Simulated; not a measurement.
# CuO (Tenorite) under changes of volume

One of the cells (10.135 Å³/atom); the others are scaled copies at fixed shape and fractional positions:

```
Cu O
1.0
     2.34185   -1.71130    0.00000
     2.34185    1.71130    0.00000
    -0.85003    0.00000    5.05787
Cu O
2 2
Direct
  0.50000 0.00000 0.50000
  0.00000 0.50000 0.00000
  0.41840 0.58160 0.75000
  0.58160 0.41840 0.25000
```

| Quantity | Value |
| --- | --- |
| Program | unnamed code |
| Functional | r2SCAN |
| Dispersion | D4 |
| Potentials or basis | built-in PAW |
| Cutoff | 500 eV (not typed: the program's choice for these potentials) |
| k mesh | 10 × 10 × 5 |
| Occupations | fermi-dirac, width 0.05 eV |
| Spin | no spin polarisation |

```csv
volume (Å³/atom),energy over the lowest point (meV/atom),pressure (GPa),largest force (eV/Å)
9.527,13.13,9.9,0.069
9.730,3.73,5.1,0.147
9.932,0.00,0.9,0.219
10.135,1.34,-2.9,0.284
10.338,7.19,-6.3,0.345
10.540,?,?,?
10.743,30.54,-11.9,0.451
```

Question: What does the run at 10.540 Å³/atom give?

Answer: Energy over the lowest point 17.07 meV/atom; pressure -9.3 GPa; largest force 0.400 eV/Å.

Worked out: A Birch-Murnaghan fit of order 3 (a polynomial in V^(-2/3)) to the other rows has its minimum at 9.98 Å³/atom with B0 = V·E''(V) = 192 GPa and B' = 4.6 at fixed shape and positions, which overstates the stiffness. It gives 17.04 meV/atom at 10.540 Å³/atom, against the run's 17.07, and -dE/dV = -9.3 GPa, against -9.3.

Energies are extrapolated to zero smearing.

Caveats: the run has no spin polarisation; pairwise dispersion overbinds metals, which lowers pressure and volume; the PAW data sets come from PBE, with cores solved anew for the run's functional, which leaves a small shift of forces and pressure.

Cost: 7 timed runs behind this (r2SCAN+D4 single point; inputs of 4 atoms) needed 11 to 15 s of wall time each (median 13 s), on 2 threads of Intel Xeon Platinum 8259CL (Skylake/Cascade Lake). Launch command: `dft run input.yaml --threads 2 --pin off --max-ram 5120MiB --backend cpu --events-out ev --progress --plain --runs-dir out`. The hosts were shared, so the times are rough. The program was a development build.
